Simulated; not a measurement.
**RhI3 (C2/m): the band gap by level of theory**

All numbers come from a PAW code. Calculated for a static, non-magnetic cell.

RhI3 (C2/m) from a database structure, relaxed with r2SCAN+rVV10. It is monoclinic, C2/m (No. 12); a = 6.799 Å, b = 11.774 Å, c = 6.836 Å, β = 107.9° in the conventional setting, 32.55 Å³ an atom. Rh has 6 I at 2.67–2.68 Å; I has 2 Rh at 2.67 Å; I has 2 Rh at 2.68 Å.

```
Rh I
1.0
     3.39934   -5.88679   -0.00612
     3.39934    5.88679   -0.00612
    -2.08668    0.00000    6.51023
Rh I
2 6
Cartesian
  3.3993 -3.9251 -0.0061
  3.3993 3.9251 -0.0061
  4.5972 -2.0747 1.4940
  0.1148 2.0747 5.0040
  0.1148 -2.0747 5.0040
  4.5972 2.0747 1.4940
  0.9991 0.0000 1.5206
  3.7129 0.0000 4.9774
```

Gaps on the r2SCAN+rVV10 cell, each the least over its mesh and the special points:
```tsv
level	k mesh	gap (eV)	kind	edges	least direct gap (eV)	rough cost
PBE	4×4×4	0.96	indirect	Y → Γ	1.02	2.1 core-minutes
r2SCAN	4×4×4	1.21	indirect	Y → Γ	1.27	2.3 core-minutes
HSE06	4×4×2	1.97	indirect	Y → Γ	2.01	29 core-minutes
PBE0	4×4×2	2.67	indirect	Y → M	2.69	30 core-minutes
```
PBE: smearing of 0.02 eV; the others have fixed occupations.
Wave cutoffs: 420 eV, 500 eV (r2SCAN).
Costs come from shared machines and give only the order; PBE's includes the band path. The runs had 4 threads of Arm Neoverse N1, on a shared host.

With HSE06 the valence top lies at Y and the conduction bottom at Γ, 1.97 eV higher; the smallest vertical gap, at Y, is 2.01 eV. A second conduction valley, at M, lies only 11 meV higher, so their order isn't settled.

r2SCAN covers 24 % of the step from PBE to HSE06, while HSE06 needs about 13 times r2SCAN's cost (on a coarser mesh). Direct and least gap lie within 0.04 eV at some levels, so the kind of gap isn't settled.

Spin-orbit coupling is left out, which matters wherever the heavy atoms make up the band edges.

The meshes of the hybrids are coarse, so their gaps aren't converged to the digits shown.
